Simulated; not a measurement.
ScCo: the effect of starting spin order

Crystal: ScCo.

```
Co Sc
1.0
     3.14500    0.00000    0.00000
     0.00000    3.14500    0.00000
     0.00000    0.00000    3.14500
Co Sc
1 1
Direct
  0.00000 0.00000 0.00000
  0.50000 0.50000 0.50000
```

Alike in all runs:

* Program: an electronic-structure code
* Task: single point
* Functional: PBE
* Potentials or basis: built-in PAW
* Cutoff: 420 eV (not typed: the program's choice for these potentials)
* k mesh: 8 × 8 × 8
* Occupations: fermi-dirac, width 0.05 eV

```csv
starting spin order,spin,starting moments,energy over the lowest run (meV/atom),pressure (GPa),final net moment (μB),final largest site moment (μB)
spin off,no spin polarisation,-,?,?,?,?
fm,"collinear spin, ferromagnetic start","[2.0, 0.0] μB",0.0,-2.4,0.22,0.47
random,"collinear spin, random start","[1.15, 0.0] μB",0.0,-2.4,0.22,0.47
```

Problem. What does the run with starting spin order spin off give?

Solution. Energy over the lowest run 6.4 meV/atom; pressure -3.1 GPa; final net moment 0.00 μB; final largest site moment 0.00 μB.

Run times: 3 timed runs behind this (PBE single point; inputs of 2 atoms) needed 0.78 to 2.8 s of wall time each, on 2 threads of Arm Neoverse V1. The hosts were shared, so the times are rough. The program was a development build.
